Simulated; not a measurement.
## LuN: convergence with smearing width

Input of the first run (smearing width 0.3 eV); the others differ in this setting and in those tied to it:

The input input.yaml:

```yaml
crystal:
  lattice:
    - [0.0, 2.383, 2.383]
    - [2.383, 0.0, 2.383]
    - [2.383, 2.383, 0.0]
  atoms:
    - { symbol: Lu, position: [0.0, 0.0, 0.0] }
    - { symbol: "N", position: [0.5, 0.5, 0.5] }
hamiltonian:
  xc: pbe
  pseudopotentials: { kind: nc, accuracy: standard }
kpoints:
  mp_grid: { grid: [8, 8, 8] }
scf:
  occupations: { method: fermi_dirac, width: 0.3 }
output:
  forces: true
  stress: true
  eigenvalues: true
```

Potentials or basis: PseudoDojo standard (PBE files).

The run is started by

```bash
$ dft run input.yaml --threads 2 --pin off --max-ram 5632MiB --backend cpu --events-out ev --progress --plain --runs-dir out
```

Hardware: 2 threads of Intel(R) Xeon(R) Platinum 8488C (Sapphire Rapids), on a shared host.

| smearing width | energy less the tightest run, at zero smearing (meV/atom) | pressure (GPa) | SCF cycles | CPU time (s) | peak memory (GiB) |
| --- | --- | --- | --- | --- | --- |
| 0.3 eV | 3.97 | -1.05 | 8 | 4.2 | 0.44 |
| 0.2 eV | 0.82 | -0.93 | 8 | 2.5 | 0.43 |
| 0.15 eV | 0.29 | -0.87 | 8 | 2.5 | 0.44 |
| 0.1 eV | 0.04 | -0.82 | 8 | 2.5 | 0.44 |
| 0.05 eV | -0.01 | -0.82 | 8 | 3 | 0.43 |
| 0.025 eV | 0.02 | -0.86 | 8 | 2.5 | 0.43 |
| 0.01 eV | 0.00 | -0.89 | 8 | 2.5 | 0.43 |
| 0.005 eV | 0.00 | -0.89 | 8 | 2.5 | 0.44 |

Against the tightest run, the energy stays within 1 meV/atom from 0.2 eV on; the pressure stays within 0.1 GPa from 0.2 eV on. Narrower smearing needs a denser k mesh, so at a fixed mesh the narrowest width isn't the most accurate. The tightest run that finished is the yardstick and may itself not be fully converged.

The run has no spin-orbit coupling, so splittings on Lu are missing.
